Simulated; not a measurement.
Crystal: SnPt.

```
Pt Sn
1.0
     4.10140    0.00000    0.00000
    -2.05070    3.55192    0.00000
     0.00000    0.00000    5.44050
Pt Sn
2 2
Direct
  0.00000 0.00000 0.50000
  0.00000 0.00000 0.00000
  0.66667 0.33333 0.75000
  0.33333 0.66667 0.25000
```

Base run:

| Quantity | Value |
| --- | --- |
| Program | unnamed code |
| Functional | PBEsol |
| Potentials or basis | all-electron LAPW, scalar-relativistic |
| Cutoff | 262 eV |
| Density cutoff | 1049 eV |
| Basis error allowed | 0.002 eV/atom |
| k mesh | 8 × 8 × 5 |
| Occupations | fermi-dirac, width 0.05 eV |
| Spin | no spin polarisation |

Its results: pressure 1.6 GPa.

Q: After a change of settings the same cell gave: pressure -1.7 GPa. Which change was it?
A. basis error allowed from 0.002 eV/atom to 0.001 eV/atom
B. potentials or basis from all-electron LAPW, scalar-relativistic to all-electron LAPW, inner shells corrected to Dirac's equation
C. potentials or basis from all-electron LAPW, scalar-relativistic to all-electron PAW datasets made for the crystal
D. functional from PBEsol to LDA

A: D.

LDA binds more tightly than PBEsol, so the same cell stands under less pressure.

Not every run made on this cell is shown here.

Wall times with 4 atoms in the input: PBEsol single point, 22 s on 2 threads of AMD EPYC 7R13 (Zen 3); LDA band structure, 31 s on 2 threads of Arm Neoverse V2; PBEsol band structure (5 runs), 20 to 34 s each on 2 threads of Arm Neoverse V2. The times give a sense of scale, and aren't a controlled comparison. The hosts were shared, and the program was a development build.
